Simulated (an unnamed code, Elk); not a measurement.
# SnSb: computed DOS

```xyz
2
Lattice="2.1534 1.2433 3.5737 -2.1534 1.2433 3.5737 0.0000 -2.4865 3.5737" Properties=species:S:1:pos:R:3 pbc="T T T"
Sn    0.0000    0.0000    0.0000
Sb    0.0000    0.0000    5.3606
```

The cell is COD entry 9013158, as deposited and not checked against the literature; nothing was relaxed. It is an old determination, and later ones may differ.

Spin–orbit coupling is left out, though it moves levels of the heavy atoms by tenths of an eV or more.

Method: DFT, PBE, all-electron APW+lo, Dirac cores, scalar-relativistic bands in Elk 11.2.3 with local patches.

Sampling and basis: a Γ-centred 8×8×8 k mesh, Fermi–Dirac smearing of 0.0816 eV, R·Kmax = 8 on the mean sphere radius, lmax = 10, no spin polarisation; the unnamed code's LAPW agrees with Elk's plain run of this crystal in finding no gap (where the two part, Elk's levels and gaps are left out).

(1) Which of the resolved shells contributes most within 0.3 eV of the Fermi level?

(2) Tabulate the density of states.

Results:

(1) Sb p, with 26 % of all states there; Sn p follows with 15 %.

(2) States per eV and cell, averaged over 0.6 eV, from -9.6 to 5.9 eV, with energies (bin centres) from the Fermi level; empty bins are left out. The partial columns, the largest 4 alone, are parts inside the muffin-tin spheres by angular momentum, or the part between the spheres (interstitial), summed over atoms of an element.
```tsv
E (eV)	total	interstitial	Sb p	Sn p	Sn s
-9.4	1.32	0.42	0.01	0.04	0.09
-8.8	0.49	0.15	0.00	0.01	0.02
-8.2	0.01	0.00	0.00	0.00	0.00
-7.6	0.36	0.13	0.03	0.00	0.16
-7.1	1.17	0.42	0.10	0.01	0.54
-6.5	0.81	0.27	0.06	0.01	0.34
-5.9	0.55	0.17	0.04	0.01	0.21
-5.3	0.27	0.08	0.02	0.01	0.10
-4.8	0.31	0.13	0.05	0.03	0.06
-4.2	0.64	0.33	0.14	0.10	0.04
-3.6	0.75	0.39	0.18	0.12	0.03
-3.0	1.15	0.59	0.31	0.20	0.02
-2.4	1.34	0.66	0.38	0.23	0.02
-1.9	1.36	0.65	0.41	0.23	0.03
-1.3	1.34	0.60	0.42	0.21	0.04
-0.7	1.29	0.56	0.43	0.18	0.05
-0.1	1.18	0.51	0.33	0.17	0.10
0.5	1.08	0.46	0.25	0.18	0.11
1.0	0.22	0.09	0.04	0.05	0.02
1.6	0.43	0.20	0.06	0.13	0.01
2.2	1.37	0.61	0.20	0.39	0.04
2.8	1.34	0.62	0.20	0.31	0.04
3.3	1.46	0.79	0.20	0.23	0.04
3.9	1.16	0.54	0.23	0.22	0.05
4.5	1.63	0.79	0.33	0.28	0.05
5.1	1.49	0.77	0.26	0.26	0.03
5.7	1.44	0.72	0.25	0.29	0.02
```

Wall-clock with 2 atoms in the input: unnamed code, 71 s, on one thread (processor not recorded). The unnamed code was a development build.
